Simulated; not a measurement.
# TiPd3: what symmetry allows forces and stress to be

```
Ti Pd
1.0
     3.92635    0.00000    0.00000
     0.00000    3.86905    0.00000
     0.00000    0.00000    3.86905
Ti Pd
1 3
Direct
  0.99369 0.00000 0.00000
  0.99074 0.50000 0.50000
  0.50778 0.00000 0.50000
  0.50778 0.50000 0.00000
```

All numbers below come from DFT PBE, scalar-relativistic, plane waves, PAW.

Plane waves to 420 eV, a k mesh through Γ of 10×10×10 on the computed 4-atom cell and Gaussian smearing (0.10 eV); no spin polarisation.

This distorted cell has space group P4mm, with 8 operations.

**Question.** Without a calculation: in which directions can each atom feel a force?

**Answer.** A force must be left unchanged by every operation that keeps its atom in place, so it lies in the space that those operations leave fixed. Atoms that the group maps onto each other feel forces of one size.
```json
{"atom": "Ti1", "site symmetry": "4mm", "operations at the site": "8", "equivalent to atom": "1", "allowed force (Cartesian)": "along (1.00, 0.00, 0.00)"}
{"atom": "Pd2", "site symmetry": "4mm", "operations at the site": "8", "equivalent to atom": "2", "allowed force (Cartesian)": "along (1.00, 0.00, 0.00)"}
{"atom": "Pd3", "site symmetry": "2mm.", "operations at the site": "4", "equivalent to atom": "3", "allowed force (Cartesian)": "along (1.00, 0.00, 0.00)"}
{"atom": "Pd4", "site symmetry": "2mm.", "operations at the site": "4", "equivalent to atom": "3", "allowed force (Cartesian)": "along (1.00, 0.00, 0.00)"}
```

That leaves 3 independent force components of 12, tied by 1 condition that the forces sum to zero, so 2 remain. A relaxation in this cell that keeps the symmetry moves the atoms in these directions alone.

**Question.** And the stress tensor?

**Answer.** It must be invariant under the point group, which leaves 2 independent components: yz, xz, xy vanish; yy = zz.

**Question.** Do the computed values obey this?

**Answer.** Yes. Forces (eV/Å):
```
Ti1  0.174  0.000  0.000
Pd2  0.791  0.000  0.000
Pd3 -0.482  0.000  0.000
Pd4 -0.482  0.000  0.000
```

Stress (GPa, compression positive, xx yy zz yz xz xy): 4.52 6.50 6.50 0.00 0.00 0.00. The program imposes the same operations on density, forces and stress, so this confirms the analysis and is no independent test of the calculation.

Time and hardware: the PBE single point behind this (4 atoms in its input) took 14 s of wall time on one thread (processor not recorded). The program was a development build.
